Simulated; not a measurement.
HgS:

```
Hg S
1.0
     0.00000    2.92585    2.92585
     2.92585    0.00000    2.92585
     2.92585    2.92585    0.00000
Hg S
1 1
Direct
  0.00000 0.00000 0.00000
  0.75000 0.75000 0.75000
```

Measurements of this composition are mostly on another form, of space group No. 152.

| Property | Result |
| --- | --- |
| Program | unnamed code |
| Task | relaxation of cell and atoms |
| Functional | PBE |
| Potentials or basis | built-in PAW |
| Cutoff | 420 eV (not typed: the program's choice for these potentials) |
| k mesh | 8 × 8 × 8 |
| Occupations | fermi-dirac, width 0.05 eV |
| Spin | no spin polarisation |

At the start: volume 25.05 Å³/atom.

Question: How do energy, volume and symmetry change on relaxing?

Answer: It ends after 4 steps and the volume is 26.89 Å³/atom (+7.4 %); space group F-43m (No. 216, to 0.05 Å).

Step by step:
| step | energy change (eV) | largest force (eV/Å) | volume (Å³) |
| --- | --- | --- | --- |
| 1 | 0.0000 | 0.0000 | 50.09 |
| 2 | -0.0450 | 0.0000 | 53.70 |
| 3 | -0.0450 | 0.0000 | 53.78 |
| 4 | -0.0456 | 0.0000 | 53.78 |

Final structure:
```xyz
2
Lattice="0.0000 2.9959 2.9959 2.9959 0.0000 2.9959 2.9959 2.9959 0.0000" Properties=species:S:1:pos:R:3 pbc="T T T"
Hg    0.0000    0.0000    0.0000
S     4.4938    4.4938    4.4938
```

Caveat: the plane-wave basis is chosen anew once the cell has moved, so the energies of steps on either side of that aren't comparable.

The PBE cell relaxation behind this (2 atoms in its input) took 4.1 s of wall time on 2 threads of Arm Neoverse V1, with a peak memory of 0.33 GiB. The command was `dft run input.yaml --threads 2 --pin off --max-ram 5632MiB --backend cpu --events-out ev --progress --plain --runs-dir out`. The host was shared, and the program was a development build.
